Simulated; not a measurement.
LuH2:

```xyz
3
Lattice="0.0000 2.5165 2.5165 2.5165 0.0000 2.5165 2.5165 2.5165 0.0000" Properties=species:S:1:pos:R:3 pbc="T T T"
Lu    0.0000    0.0000    0.0000
H     3.7748    3.7748    3.7748
H     1.2583    1.2583    1.2583
```

Program: an electronic-structure code. Alike in all runs: cell as given; basis error allowed 0.002 eV/atom. Hardware: 2 threads of Arm Neoverse V1, on a shared host.

**Question.** Order these runs on this cell by their wall time, lowest first.
A. task band structure; level r2SCAN; potentials or basis all-electron LAPW, scalar-relativistic; spin off; k mesh 9 × 9 × 9; cutoff (eV) 235; smearing fermi-dirac 0.05 eV; mesh quality not flagged
B. task single point; level PBEsol; potentials or basis all-electron LAPW, scalar-relativistic; spin off; k mesh 5 × 5 × 5; cutoff (eV) 234; smearing fermi-dirac 0.03 eV; mesh quality coarse
C. task band structure; level PBEsol; potentials or basis all-electron LAPW, relativistic spinors; spin SOC, no magnetisation; k mesh 7 × 7 × 7; cutoff (eV) 234; smearing fermi-dirac 0.05 eV; mesh quality coarse

**Answer.** B (1.7 s), A (10 s), C (34 s).

Caveats: some runs use coarse meshes; the k mesh is thin for a metal, which can move the energy by tens of meV per atom (some runs).

Not every run made on this cell is shown here.
